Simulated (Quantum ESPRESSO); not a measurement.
# Fe2Ge (P6/mmm) in Quantum ESPRESSO: a series of runs

One crystal, Fe2Ge, is run at these levels: LDA; tasks: single point, equation of state.

Everything below comes from runs of Quantum ESPRESSO 7.5. Logs are shortened: lines on timing, memory, paths and dates and some standing lists are left out, and cuts for length are marked.

## Step 1: Starting point

The structure is hexagonal, space group P6/mmm (No. 191). The conventional cell has a = 4.164 Å, b = 4.164 Å, c = 2.626 Å, α = 90.00°, β = 90.00°, γ = 120.00°. Around Ge (site symmetry 6/mmm) lie 2 Ge at 2.63 Å and 12 Fe at 2.74 Å. Fe (site symmetry -6m2) is surrounded by 5 Fe at 2.40 to 2.63 Å and 6 Ge at 2.74 Å.

The cell comes from a database or a generator and needn't be the stable form of this composition.

## Step 2: Single point, LDA, collinear spin, ferromagnetic start, 12.36 Å³/atom

pw.in reads:

```
&CONTROL
  calculation = 'scf'
  prefix = 'pwscf'
  outdir = './tmp'
  pseudo_dir = './pseudo'
  tprnfor = .true.
  tstress = .true.
  disk_io = 'nowf'
/
&SYSTEM
  ibrav = 0
  nat = 3
  ntyp = 2
  ecutwfc = 56
  ecutrho = 448
  nbnd = 35
  occupations = 'smearing'
  smearing = 'fd'
  degauss = 0.00367493
  nspin = 2
  starting_magnetization(1) = 0
  starting_magnetization(2) = 0.1875
/
&ELECTRONS
  conv_thr = 6d-10
  electron_maxstep = 120
  mixing_beta = 0.3
/
ATOMIC_SPECIES
Ge    72.6300 ge_lda_v1.4.uspp.F.UPF
Fe    55.8450 fe_lda_v1.5.uspp.F.UPF
CELL_PARAMETERS angstrom
   4.0786381062    0.0000000000    0.0000000000
  -2.0393190531    3.5322042128    0.0000000000
   0.0000000000    0.0000000000    2.5728496086
ATOMIC_POSITIONS crystal
Ge     0.0000000000    0.0000000000    0.0000000000
Fe     0.3333333333    0.6666666667    0.5000000000
Fe     0.6666666667    0.3333333333    0.5000000000
K_POINTS automatic
7 7 10 0 0 0
```

Potentials or basis: GBRV 1.5 LDA.

Run with:

```sh
$ OMP_NUM_THREADS=1 mpirun -n 2 pw.x -nk 2 -in pw.in > pw.out
```

pw.out:

```text
This program is part of the open-source Quantum ESPRESSO suite
     for quantum simulation of materials; please cite
         "P. Giannozzi et al., J. Phys.:Condens. Matter 21 395502 (2009);
         "P. Giannozzi et al., J. Phys.:Condens. Matter 29 465901 (2017);
         "P. Giannozzi et al., J. Chem. Phys. 152 154105 (2020);
     in publications or presentations arising from this work. More details at

     Message from routine setup:
     using ibrav=0 with symmetry is DISCOURAGED, use correct ibrav instead

     K-points division:     npool     =       2
     Subspace diagonalization in iterative solution of the eigenvalue problem:
     a serial algorithm will be used

     G-vector sticks info
     --------------------
     sticks:   dense  smooth     PW     G-vecs:    dense   smooth      PW
     Sum        1813     925    283                40089    14171    2371

     Using Slab Decomposition

     bravais-lattice index     =            0
     lattice parameter (alat)  =       7.7075  a.u.
     unit-cell volume          =     250.1336 (a.u.)^3
     number of atoms/cell      =            3
     number of atomic types    =            2
     number of electrons       =        46.00
     number of Kohn-Sham states=           35
     kinetic-energy cutoff     =      56.0000  Ry
     charge density cutoff     =     448.0000  Ry
     scf convergence threshold =      6.0E-10
     mixing beta               =       0.3000
     number of iterations used =            8  plain     mixing
     Exchange-correlation=  SLA  PZ   NOGX NOGC
                           (   1   1   0   0   0   0   0)

     celldm(1)=   7.707509  celldm(2)=   0.000000  celldm(3)=   0.000000
     celldm(4)=   0.000000  celldm(5)=   0.000000  celldm(6)=   0.000000

     crystal axes: (cart. coord. in units of alat)
               a(1) = (   1.000000   0.000000   0.000000 )
               a(2) = (  -0.500000   0.866025   0.000000 )
               a(3) = (   0.000000   0.000000   0.630811 )

     reciprocal axes: (cart. coord. in units 2 pi/alat)
               b(1) = (  1.000000  0.577350 -0.000000 )
               b(2) = (  0.000000  1.154701  0.000000 )
               b(3) = (  0.000000 -0.000000  1.585261 )

     PseudoPot. # 1 for Ge read from file:
     ge_lda_v1.4.uspp.F.UPF
     Pseudo is Ultrasoft + core correction, Zval = 14.0
     Generated by new atomic code, or converted to UPF format
     Using radial grid of  873 points,  6 beta functions with:
                l(1) =   0
                l(2) =   0
                l(3) =   1
                l(4) =   1
                l(5) =   2
                l(6) =   2
     Q(r) pseudized with  8 coefficients,  rinner =    1.400   1.400   1.400
                                                       1.400   1.400

     PseudoPot. # 2 for Fe read from file:
     fe_lda_v1.5.uspp.F.UPF
     Pseudo is Ultrasoft + core correction, Zval = 16.0
     Generated by new atomic code, or converted to UPF format
     Using radial grid of  861 points,  6 beta functions with:
                l(1) =   0
                l(2) =   0
                l(3) =   1
                l(4) =   1
                l(5) =   2
                l(6) =   2
     Q(r) pseudized with  8 coefficients,  rinner =    1.000   1.000   1.000
                                                       1.000   1.000

     atomic species   valence    mass     pseudopotential
     Ge               14.00    72.63000     Ge( 1.00)
     Fe               16.00    55.84500     Fe( 1.00)

     Starting magnetic structure
     atomic species   magnetization
     Ge              0.000
     Fe              0.188

     24 Sym. Ops., with inversion, found

   Cartesian axes

     site n.     atom                  positions (alat units)
         1        Ge     tau(   1) = (   0.0000000   0.0000000   0.0000000  )
         2        Fe     tau(   2) = (  -0.0000000   0.5773503   0.3154055  )
         3        Fe     tau(   3) = (   0.5000000   0.2886751   0.3154055  )

     number of k points=    48  Fermi-Dirac smearing, width (Ry)=  0.0037
                       cart. coord. in units 2pi/alat
        k(    1) = (   0.0000000   0.0000000   0.0000000), wk =   0.0020408
        k(    2) = (   0.0000000   0.0000000   0.1585261), wk =   0.0040816
        k(    3) = (   0.0000000   0.0000000   0.3170522), wk =   0.0040816
        k(    4) = (   0.0000000   0.0000000   0.4755783), wk =   0.0040816
        k(    5) = (   0.0000000   0.0000000   0.6341044), wk =   0.0040816
        k(    6) = (   0.0000000   0.0000000  -0.7926305), wk =   0.0020408
[... 40 lines left out ...]
        k(   47) = (   0.2857143   0.4948717   0.6341044), wk =   0.0244898
        k(   48) = (   0.2857143   0.4948717  -0.7926305), wk =   0.0122449

     Dense  grid:    40089 G-vectors     FFT dimensions: (  54,  54,  36)

     Smooth grid:    14171 G-vectors     FFT dimensions: (  40,  40,  24)

     Check: negative core charge=   -0.000028
     Generating pointlists ...
     new r_m :   0.2602 (alat units)  2.0056 (a.u.) for type    1
     new r_m :   0.2382 (alat units)  1.8356 (a.u.) for type    2

     Initial potential from superposition of free atoms

     starting charge      43.9993, renormalised to      46.0000
     Starting wfcs are   35 randomized atomic wfcs

     Self-consistent Calculation

     iteration #  1     ecut=    56.00 Ry     beta= 0.30
     Davidson diagonalization with overlap
     ethr =  1.00E-02,  avg # of iterations =  4.8

     total energy              =    -713.52906088 Ry
     estimated scf accuracy    <       1.79300332 Ry

     total magnetization       =     4.26 Bohr mag/cell
     absolute magnetization    =     4.40 Bohr mag/cell

     iteration #  2     ecut=    56.00 Ry     beta= 0.30
     Davidson diagonalization with overlap
     ethr =  3.90E-03,  avg # of iterations =  2.0

     total energy              =    -713.60861345 Ry
     estimated scf accuracy    <       0.20904237 Ry

     total magnetization       =     4.43 Bohr mag/cell
     absolute magnetization    =     4.55 Bohr mag/cell
[... 91 lines left out ...]
     iteration # 12     ecut=    56.00 Ry     beta= 0.30
     Davidson diagonalization with overlap
     ethr =  1.26E-10,  avg # of iterations =  2.0

     total energy              =    -713.65220450 Ry
     estimated scf accuracy    <          5.5E-09 Ry

     total magnetization       =     4.35 Bohr mag/cell
     absolute magnetization    =     4.42 Bohr mag/cell

     iteration # 13     ecut=    56.00 Ry     beta= 0.30
     Davidson diagonalization with overlap
     ethr =  1.20E-11,  avg # of iterations =  1.7

     Magnetic moment per site  (integrated on atomic sphere of radius R)
     atom   1 (R=0.260)  charge= 12.1408  magn= -0.0044
     atom   2 (R=0.238)  charge= 14.2274  magn=  2.1078
     atom   3 (R=0.238)  charge= 14.2274  magn=  2.1078

     End of self-consistent calculation

 ------ SPIN UP ------------

          k = 0.0000 0.0000 0.0000 (  1769 PWs)   bands (ev):

   -70.1185 -70.0281 -36.6333 -36.6333 -36.5856 -36.5225 -36.3356 -36.3356
    -8.0577  -7.8111  -7.8111  -7.7952  -7.7952   4.1548  12.3692  12.3692
    13.1486  14.2673  14.5002  14.5002  15.3014  15.3014  16.2330  16.2330
    17.7694  19.6840  19.6840  20.3460  20.3460  24.9984  25.4138  31.5057
    37.7429  38.6245  38.6245

          k = 0.0000 0.0000 0.1585 (  1751 PWs)   bands (ev):

   -70.1165 -70.0262 -36.6313 -36.6313 -36.6041 -36.5394 -36.3340 -36.3340
    -8.0263  -7.8099  -7.8099  -7.8080  -7.8080   4.3844  12.5021  12.5021
    13.2752  14.4230  14.4230  14.5046  15.1701  15.1701  16.1205  16.1205
    17.9014  19.7829  19.7829  20.7495  20.7495  23.3884  25.0270  33.9603
    35.0329  35.0329  35.6975

          k = 0.0000 0.0000 0.3171 (  1757 PWs)   bands (ev):
[... 353 lines left out ...]
   -70.0632 -70.0467 -36.7282 -36.7138 -36.6481 -36.4999 -36.4361 -36.2866
    -7.9168  -7.9155  -7.7948  -7.7937  -7.7580   8.6380  12.0222  12.3762
    12.4168  14.1214  14.3320  14.9280  15.6719  16.0538  16.2124  16.7661
    16.8390  16.9968  17.5823  21.3646  22.0614  24.7988  25.9298  28.0466
    31.9076  32.0641  33.3359

          k = 0.2857 0.4949-0.7926 (  1772 PWs)   bands (ev):

   -70.0613 -70.0448 -36.7459 -36.7311 -36.6459 -36.4980 -36.4344 -36.2851
    -7.9294  -7.9279  -7.7930  -7.7920  -7.7267   9.5923  11.1867  12.4889
    12.6273  14.0385  14.3560  14.9906  15.6040  15.9928  16.2100  16.5248
    17.0637  17.5759  18.9168  19.9660  20.2105  25.0241  26.8284  27.8387
    31.1502  31.6122  33.2021

 ------ SPIN DOWN ----------

          k = 0.0000 0.0000 0.0000 (  1769 PWs)   bands (ev):

   -67.6222 -67.5241 -34.2973 -34.2973 -34.0522 -33.9824 -33.9719 -33.9719
    -8.0568  -7.8075  -7.8075  -7.7917  -7.7917   4.3000  13.1037  13.1037
    14.5474  15.8586  16.0125  16.0125  17.5036  17.5036  18.3403  18.5738
    18.5738  21.1076  21.1076  21.1081  21.1081  25.5614  26.0734  31.8042
    38.2377  38.8245  38.8246

          k = 0.0000 0.0000 0.1585 (  1751 PWs)   bands (ev):

   -67.6201 -67.5221 -34.2949 -34.2949 -34.0729 -34.0012 -33.9701 -33.9701
    -8.0254  -7.8062  -7.8062  -7.8045  -7.8045   4.5299  13.2644  13.2644
    14.6791  15.9546  15.9546  16.1230  17.2857  17.2857  18.4139  18.4139
    18.4353  21.1965  21.1965  21.5653  21.5653  23.6287  26.0838  34.2193
    35.3461  35.3461  36.2265

          k = 0.0000 0.0000 0.3171 (  1757 PWs)   bands (ev):
[... 353 lines left out ...]
   -67.5622 -67.5443 -34.3135 -34.2111 -34.1950 -34.1510 -34.0813 -33.9173
    -7.9129  -7.9115  -7.7914  -7.7903  -7.7561   8.8753  12.7612  13.1069
    13.3423  15.5418  15.9244  16.4964  17.6372  17.8384  17.9337  18.2106
    18.4725  18.9434  19.2477  22.3689  23.0075  25.2654  26.4715  28.5345
    32.6004  32.7404  33.8392

          k = 0.2857 0.4949-0.7926 (  1772 PWs)   bands (ev):

   -67.5601 -67.5422 -34.3109 -34.2307 -34.2141 -34.1490 -34.0793 -33.9157
    -7.9254  -7.9239  -7.7896  -7.7887  -7.7247   9.9893  11.5344  13.5475
    13.5563  15.3461  15.9214  16.5110  17.5150  17.8084  17.8308  18.2697
    19.0217  19.1711  20.2427  21.1977  21.3098  25.3679  27.2108  28.3890
    31.9071  32.3051  33.8550

     the Fermi energy is    17.2679 ev

!    total energy              =    -713.65220451 Ry
     estimated scf accuracy    <          2.7E-10 Ry
     smearing contrib. (-TS)   =      -0.00210583 Ry
     internal energy E=F+TS    =    -713.65009868 Ry

     The total energy is F=E-TS. E is the sum of the following terms:
     one-electron contribution =    -335.59141862 Ry
     hartree contribution      =     202.96512877 Ry
     xc contribution           =    -115.19505039 Ry
     ewald contribution        =    -465.82875844 Ry

     total magnetization       =     4.35 Bohr mag/cell
     absolute magnetization    =     4.42 Bohr mag/cell

     convergence has been achieved in  13 iterations

     Forces acting on atoms (cartesian axes, Ry/au):

     atom    1 type  1   force =     0.00000000    0.00000000    0.00000000
     atom    2 type  2   force =    -0.00000000    0.00000000   -0.00000000
     atom    3 type  2   force =     0.00000000    0.00000000    0.00000000

     Total force =     0.000000     Total SCF correction =     0.000000

     Computing stress (Cartesian axis) and pressure

          total   stress  (Ry/bohr**3)                   (kbar)     P=      -77.31
  -0.00066431  -0.00000000   0.00000000          -97.72       -0.00        0.00
  -0.00000000  -0.00066431   0.00000000           -0.00      -97.72        0.00
   0.00000000   0.00000000  -0.00024797            0.00        0.00      -36.48

=------------------------------------------------------------------------------=
   JOB DONE.
=------------------------------------------------------------------------------=
```

Wall time 57 s (2 MPI ranks of Arm Neoverse V2, shared host); peak memory 0.34 GiB.

What came out:

```yaml
Free_energy: -9709.7329 eV
Pressure: -7.7 GPa
Band_gap_on_the_k_mesh: none (metal or under the smearing width)
Net_moment: 4.35 μB per cell
Absolute_moment: 4.42 μB per cell
Site_moments: Ge -0.00; Fe +2.11 μB
Valence_electrons_inside_the_program's_atomic_spheres: Ge 12.14; Fe 14.23
```

## Step 3: Single point, LDA, collinear spin, ferromagnetic start, 12.62 Å³/atom

pw.in: that of step 2 with these lines changed.

```diff
@@ -32,5 +32,5 @@
 CELL_PARAMETERS angstrom
-   4.0786381062    0.0000000000    0.0000000000
-  -2.0393190531    3.5322042128    0.0000000000
-   0.0000000000    0.0000000000    2.5728496086
+   4.1073618561    0.0000000000    0.0000000000
+  -2.0536809280    3.5570797099    0.0000000000
+   0.0000000000    0.0000000000    2.5909688648
 ATOMIC_POSITIONS crystal
```

Potentials or basis: GBRV 1.5 LDA.

Run with:

```sh
$ OMP_NUM_THREADS=1 mpirun -n 2 pw.x -nk 2 -in pw.in > pw.out
```

Wall time 58 s (2 MPI ranks of Arm Neoverse V2, shared host); peak memory 0.36 GiB.

It converged, with:

```yaml
Free_energy: -9709.6901 eV
Pressure: -9.6 GPa
Band_gap_on_the_k_mesh: none (metal or under the smearing width)
Net_moment: 4.57 μB per cell
Absolute_moment: 4.64 μB per cell
Site_moments: Ge +0.00; Fe +2.22 μB
Valence_electrons_inside_the_program's_atomic_spheres: Ge 12.17; Fe 14.24
```

## Step 4: Single point, LDA, collinear spin, ferromagnetic start, 12.88 Å³/atom

pw.in: that of step 3 with these lines changed.

```diff
@@ -32,5 +32,5 @@
 CELL_PARAMETERS angstrom
-   4.1073618561    0.0000000000    0.0000000000
-  -2.0536809280    3.5570797099    0.0000000000
-   0.0000000000    0.0000000000    2.5909688648
+   4.1356893847    0.0000000000    0.0000000000
+  -2.0678446924    3.5816120693    0.0000000000
+   0.0000000000    0.0000000000    2.6088381803
 ATOMIC_POSITIONS crystal
```

Run with:

```sh
$ OMP_NUM_THREADS=1 mpirun -n 2 pw.x -nk 2 -in pw.in > pw.out
```

Run time: 55 s. Hardware: 2 MPI ranks of Arm Neoverse V2, shared host; peak memory 0.36 GiB.

The run converged. Its results:

```yaml
Free_energy: -9709.6389 eV
Pressure: -11.3 GPa
Band_gap_on_the_k_mesh: none (metal or under the smearing width)
Net_moment: 4.78 μB per cell
Absolute_moment: 4.85 μB per cell
Site_moments: Ge +0.01; Fe +2.32 μB
Valence_electrons_inside_the_program's_atomic_spheres: Ge 12.19; Fe 14.26
```

## Step 5: Single point, LDA, collinear spin, ferromagnetic start, 13.14 Å³/atom

pw.in: that of step 4 with these lines changed.

```diff
@@ -32,5 +32,5 @@
 CELL_PARAMETERS angstrom
-   4.1356893847    0.0000000000    0.0000000000
-  -2.0678446924    3.5816120693    0.0000000000
-   0.0000000000    0.0000000000    2.6088381803
+   4.1636340796    0.0000000000    0.0000000000
+  -2.0818170398    3.6058128850    0.0000000000
+   0.0000000000    0.0000000000    2.6264660000
 ATOMIC_POSITIONS crystal
```

Run with:

```sh
$ OMP_NUM_THREADS=1 mpirun -n 2 pw.x -nk 2 -in pw.in > pw.out
```

Run time: 57 s. Hardware: 2 MPI ranks of Arm Neoverse V2, shared host; peak memory 0.36 GiB.

The run converged. Its results:

- Free energy: -9709.5790 eV
- Pressure: -13.1 GPa
- Band gap on the k mesh: none (metal or under the smearing width)
- Net moment: 4.90 μB per cell
- Absolute moment: 4.97 μB per cell
- Site moments: Ge +0.01; Fe +2.38 μB
- Valence electrons inside the program's atomic spheres: Ge 12.21; Fe 14.28

## Step 6: Single point, LDA, collinear spin, ferromagnetic start, 13.41 Å³/atom

pw.in: that of step 5 with these lines changed.

```diff
@@ -32,5 +32,5 @@
 CELL_PARAMETERS angstrom
-   4.1636340796    0.0000000000    0.0000000000
-  -2.0818170398    3.6058128850    0.0000000000
-   0.0000000000    0.0000000000    2.6264660000
+   4.1912086188    0.0000000000    0.0000000000
+  -2.0956043094    3.6296931365    0.0000000000
+   0.0000000000    0.0000000000    2.6438603215
 ATOMIC_POSITIONS crystal
```

Potentials or basis: GBRV 1.5 LDA.

Run with:

```sh
$ OMP_NUM_THREADS=1 mpirun -n 2 pw.x -nk 2 -in pw.in > pw.out
```

Run time: 57 s. Hardware: 2 MPI ranks of Arm Neoverse V2, shared host; peak memory 0.36 GiB.

Results (log left out):

| Item | Value |
| --- | --- |
| Free energy | -9709.5097 eV |
| Pressure | -15.0 GPa |
| Band gap on the k mesh | none (metal or under the smearing width) |
| Net moment | 4.99 μB per cell |
| Absolute moment | 5.06 μB per cell |
| Site moments | Ge +0.01; Fe +2.42 μB |
| Valence electrons inside the program's atomic spheres | Ge 12.23; Fe 14.29 |

## Step 7: Single point, LDA, collinear spin, ferromagnetic start, 13.67 Å³/atom

pw.in: that of step 6 with these lines changed.

```diff
@@ -32,5 +32,5 @@
 CELL_PARAMETERS angstrom
-   4.1912086188    0.0000000000    0.0000000000
-  -2.0956043094    3.6296931365    0.0000000000
-   0.0000000000    0.0000000000    2.6438603215
+   4.2184250218    0.0000000000    0.0000000000
+  -2.1092125109    3.6532632329    0.0000000000
+   0.0000000000    0.0000000000    2.6610287267
 ATOMIC_POSITIONS crystal
```

Run with:

```sh
$ OMP_NUM_THREADS=1 mpirun -n 2 pw.x -nk 2 -in pw.in > pw.out
```

Wall time 58 s (2 MPI ranks of Arm Neoverse V2, shared host); peak memory 0.38 GiB.

The run converged. Its results:

* Free energy: -9709.4321 eV
* Pressure: -16.5 GPa
* Band gap on the k mesh: none (metal or under the smearing width)
* Net moment: 5.10 μB per cell
* Absolute moment: 5.17 μB per cell
* Site moments: Ge +0.01; Fe +2.47 μB
* Valence electrons inside the program's atomic spheres: Ge 12.26; Fe 14.31

## Step 8: Single point, LDA, collinear spin, ferromagnetic start, 13.93 Å³/atom

pw.in: that of step 7 with these lines changed.

```diff
@@ -32,5 +32,5 @@
 CELL_PARAMETERS angstrom
-   4.2184250218    0.0000000000    0.0000000000
-  -2.1092125109    3.6532632329    0.0000000000
-   0.0000000000    0.0000000000    2.6610287267
+   4.2452946954    0.0000000000    0.0000000000
+  -2.1226473477    3.6765330528    0.0000000000
+   0.0000000000    0.0000000000    2.6779784113
 ATOMIC_POSITIONS crystal
```

Run with:

```sh
$ OMP_NUM_THREADS=1 mpirun -n 2 pw.x -nk 2 -in pw.in > pw.out
```

Wall time 60 s (2 MPI ranks of Arm Neoverse V2, shared host); peak memory 0.38 GiB.

Results (log left out):

```
Free energy                                           : -9709.3479 eV
Pressure                                              : -17.7 GPa
Band gap on the k mesh                                : none (metal or under the smearing width)
Net moment                                            : 5.20 μB per cell
Absolute moment                                       : 5.27 μB per cell
Site moments                                          : Ge +0.01; Fe +2.52 μB
Valence electrons inside the program's atomic spheres : Ge 12.28; Fe 14.32
```

## Step 9: Equation of state, LDA, collinear spin, ferromagnetic start

Potentials or basis: GBRV 1.5 LDA.

This step only gathers the single runs of the series.

Results:

* Equilibrium volume: 11.35 Å³/atom (rough: see the caveat)
* Bulk modulus at fixed shape and positions: 87 GPa (rough)

Energy against volume, from the lowest point:
| volume (Å³/atom) | energy (meV/atom) |
| --- | --- |
| 12.355 | 0.00 |
| 12.618 | 14.25 |
| 12.881 | 31.34 |
| 13.144 | 51.30 |
| 13.407 | 74.41 |
| 13.670 | 100.27 |
| 13.933 | 128.34 |

Caveat: the fit is doubtful: noisy points or a state that changes with volume; the minimum lies near or beyond the end of the volumes run; the cell was scaled at fixed shape and fractional positions, which overstates the stiffness of a crystal with free parameters, most of all of layers and chains.
